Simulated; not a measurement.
# YTl: the cost of one run

Method: DFT, scalar-relativistic, functionals as named in each step.

## 1. The structure to begin with

It takes space group Pm-3m (No. 221, cubic). Conventional cell: a = 3.751 Å, b = 3.751 Å, c = 3.751 Å, α = 90.00°, β = 90.00°, γ = 90.00°. Around Y (site symmetry m-3m) lie 8 Tl at 3.25 Å. Tl (site symmetry m-3m) is surrounded by 8 Y at 3.25 Å.

Structure file:

```xyz
2
Lattice="3.7510 0.0000 0.0000 0.0000 3.7510 0.0000 0.0000 0.0000 3.7510" Properties=species:S:1:pos:R:3 pbc="T T T"
Y     1.8755    1.8755    1.8755
Tl    0.0000    0.0000    0.0000
```

Atoms are numbered in the order of the input: Y1, Tl2.

## 2. LDA, LAPW

input.yaml reads:

```yaml
crystal:
  lattice:
    - [3.751, 0.0, 0.0]
    - [0.0, 3.751, 0.0]
    - [0.0, 0.0, 3.751]
  atoms:
    - { symbol: "Y", position: [0.5, 0.5, 0.5] }
    - { symbol: Tl, position: [0.0, 0.0, 0.0] }
kpoints:
  mp_grid: { grid: [11, 11, 11] }
  band_path:
    path:
      - [0.0, 0.0, 0.0]
      - [0.0, 0.5, 0.0]
      - [0.5, 0.5, 0.0]
      - [0.0, 0.0, 0.0]
      - [0.5, 0.5, 0.5]
      - [0.0, 0.5, 0.0]
      - [0.5, 0.5, 0.5]
      - [0.5, 0.5, 0.0]
    npoints: 5
scf:
  occupations: { method: fermi_dirac, width: 0.08 }
hamiltonian:
  xc: lda
  pseudopotentials: { kind: all_electron, lapw: { basis_error: 0.00025 } }
output:
  forces: true
  stress: true
  eigenvalues: true
```

Launch:

```bash
$ dft run input.yaml --threads 1 --pin off --max-ram 2048MiB --backend cpu --events-out ev --progress --plain --runs-dir out
```

**Question.** How long does this run take on 1 thread of Arm Neoverse V2, shared host, and how much memory does it need?

About 28 s, with a peak of 0.41 GiB.
